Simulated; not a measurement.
ScGe:

```
CELL_PARAMETERS angstrom
2.00485 -5.05084 0.00000
2.00485 5.05084 0.00000
0.00000 0.00000 3.77495
ATOMIC_POSITIONS crystal
Ge 0.41049 0.58951 0.75000
Ge 0.58951 0.41049 0.25000
Sc 0.13699 0.86301 0.75000
Sc 0.86301 0.13699 0.25000
```

The cell comes from a database or a generator and needn't be the stable form of this composition.

| Property | Result |
| --- | --- |
| Program | unnamed code |
| Task | relaxation of cell and atoms |
| Functional | PBEsol |
| Potentials or basis | built-in PAW |
| Cutoff | 420 eV (not typed: the program's choice for these potentials) |
| k mesh | 5 × 5 × 5 |
| Occupations | fermi-dirac, width 0.05 eV |
| Spin | no spin polarisation |

At the start: volume 19.11 Å³/atom.

Task: Where does the relaxation end?

Result: It ends after 5 steps and the volume is 18.57 Å³/atom (-2.8 %); space group Cmcm (No. 63, to 0.05 Å).

Step by step:
```tsv
step	energy change (eV)	largest force (eV/Å)	volume (Å³)
1	0.0000	0.0847	76.45
2	-0.0201	0.0472	74.43
3	-0.0203	0.0076	74.36
4	-0.0204	0.0040	74.28
5	-0.0201	0.0040	74.28
```

Final structure:
```yaml
crystal:
  lattice:
    - [1.98102, -4.99389, 0.00000]
    - [1.98102, 4.99389, 0.00000]
    - [0.00000, 0.00000, 3.75433]
  atoms:
    - { symbol: Ge, position: [0.41033, 0.58967, 0.75000] }
    - { symbol: Ge, position: [0.58967, 0.41033, 0.25000] }
    - { symbol: Sc, position: [0.13615, 0.86385, 0.75000] }
    - { symbol: Sc, position: [0.86385, 0.13615, 0.25000] }
```

Caveat: the plane-wave basis is chosen anew once the cell has moved, so the energies of steps on either side of that aren't comparable; the PAW data sets come from PBE, with cores solved anew for the run's functional, which leaves a small shift of forces and pressure.

Timing: the PBEsol cell relaxation behind this (4 atoms in its input) needed 13 s of wall time on 2 threads of Arm Neoverse V2, with a peak memory of 0.41 GiB. Launch command: `dft run input.yaml --threads 2 --pin off --max-ram 5632MiB --backend cpu --events-out ev --progress --plain --runs-dir out`. The host was shared, so the time is rough. The program was a development build.
